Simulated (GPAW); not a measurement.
Runs of GPAW 26.7.0 on ZnS (Wurtzite-2H). Symmetry: P6_3mc, No. 186, hexagonal system. The conventional cell has a = 3.811 Å, b = 3.811 Å, c = 6.234 Å, α = 90.00°, β = 90.00°, γ = 120.00°. Zn (site symmetry 3m) has 4 S at 2.31 to 2.40 Å as nearest neighbours. S (site symmetry 3m) is surrounded by 4 Zn at 2.31 to 2.40 Å. 

```csv
task,level,potentials or basis,cell,band path,band points,eigensolver,optimizer,fmax,gap on the mesh (eV),pressure (GPa),relaxed volume (Å³/atom),largest force (eV/Å)
band structure,BP86,"PAW data sets generated in the run's folder for this functional, pw",as given,"GMKGALHA,LM,KH",100,-,-,-,2.19,(b),-,0.32
relaxation of cell and atoms,TPSS,"GPAW PAW data sets (gpaw-data 1.2.1), pw",relaxed,-,-,davidson,FIRE,0.02 eV/Å,2.24,0.0,20.19,0.02
relaxation of cell and atoms,PBEsol+D3(BJ),"PAW data sets generated in the run's folder for this functional, pw",relaxed,-,-,-,BFGS,0.02 eV/Å,(a),0.0,18.70,0.01
band structure,r2SCAN,"GPAW PAW data sets (gpaw-data 1.2.1), pw",as given,"GMKGALHA,LM,KH",80,-,-,-,2.82,-0.3,-,0.31
```

Alike in all rows: no spin polarisation; k mesh 6 × 6 × 3; cutoff (eV) 600; smearing fermi-dirac 0.05 eV.

Problem. Fill in the values left out.

Solution. (a) 2.27; (b) 2.3.

Caveats: the real-space grid changes only in steps as the cell moves (some runs); the PAW data sets were made with another functional, which shifts forces and pressure a little (some runs).

Runs at the PBE level aren't shown here.

Wall time of the runs with 4 atoms in the input: BP86 band structure, 1.8 min; PBEsol+D3(BJ) cell relaxation, 3.5 min; r2SCAN band structure, 6.2 min; TPSS cell relaxation, 31 min. They ran on one thread of AMD EPYC 7R13 (Zen 3) or Arm Neoverse V2. This isn't a like-for-like benchmark. The hosts were shared, so the times are rough.
